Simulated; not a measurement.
Al₂InN₃: do energies and stresses tell the same story?

All numbers below come from DFT PBEsol, scalar-relativistic, plane waves, PAW.

Plane waves to 420 eV, a k mesh through Γ of 6×6×6 on the computed 12-atom cell and Gaussian smearing (0.02 eV); no spin polarisation.

Relaxed cell: Cmc2_1, a = 9.757 Å, b = 5.611 Å, c = 5.207 Å, α = 90.00°, β = 90.00°, γ = 90.00°, 12 atoms in the primitive cell. Whether it is the stable form of this composition wasn't checked.

Energies at zero smearing and pressures from the stress tensor, at volumes with shape and atoms relaxed:
```csv
V (Å³/atom),E − E(first) (meV/atom),P (GPa)
10.453,0.00,29.50
10.810,-55.19,20.35
11.166,-91.52,12.51
11.522,-111.67,5.78
11.879,-117.97,0.01
12.235,-112.35,-4.94
12.591,-96.49,-9.20
13.067,-61.96,-13.93
```

Task: Check P = −dE/dV between neighbouring volumes, and get the bulk modulus from the pressures alone.

Result: With 1 eV/Å³ = 160.2 GPa:
```json
{"middle V (Å³/atom)": "10.631", "−ΔE/ΔV (GPa)": "24.814", "mean P (GPa)": "24.929"}
{"middle V (Å³/atom)": "10.988", "−ΔE/ΔV (GPa)": "16.331", "mean P (GPa)": "16.434"}
{"middle V (Å³/atom)": "11.344", "−ΔE/ΔV (GPa)": "9.063", "mean P (GPa)": "9.149"}
{"middle V (Å³/atom)": "11.700", "−ΔE/ΔV (GPa)": "2.830", "mean P (GPa)": "2.898"}
{"middle V (Å³/atom)": "12.057", "−ΔE/ΔV (GPa)": "-2.528", "mean P (GPa)": "-2.467"}
{"middle V (Å³/atom)": "12.413", "−ΔE/ΔV (GPa)": "-7.127", "mean P (GPa)": "-7.072"}
{"middle V (Å³/atom)": "12.829", "−ΔE/ΔV (GPa)": "-11.645", "mean P (GPa)": "-11.566"}
```

The two differ by 0.11 GPa at most. The mean of two end pressures misses the average over a step by about ΔV² P″/12, up to 0.12 GPa here; with that taken off 0.00 GPa remains. Around V = 11.879 Å³/atom, the two neighbours give B = −V ΔP/ΔV = 11.879 × 10.73 / 0.713 = 178.8 GPa, against B0 = 177.9 GPa from the Birch–Murnaghan fit of the energies.

Wall time of the runs with 12 atoms in the input, where recorded: PBEsol cell relaxation, 62 s on 4 threads of Intel Xeon at 2.7 GHz; PBEsol fixed-volume relaxation (7 runs), 1.9 to 2.5 min each on 2 threads of Intel Xeon at 2.5 GHz (Skylake/Cascade Lake); PBEsol single point, 3 min on 2 threads of Intel Xeon at 2.5 GHz (Skylake/Cascade Lake). The times give a sense of scale, and aren't a controlled comparison. The hosts were shared, so the times are rough. The program was a development build.
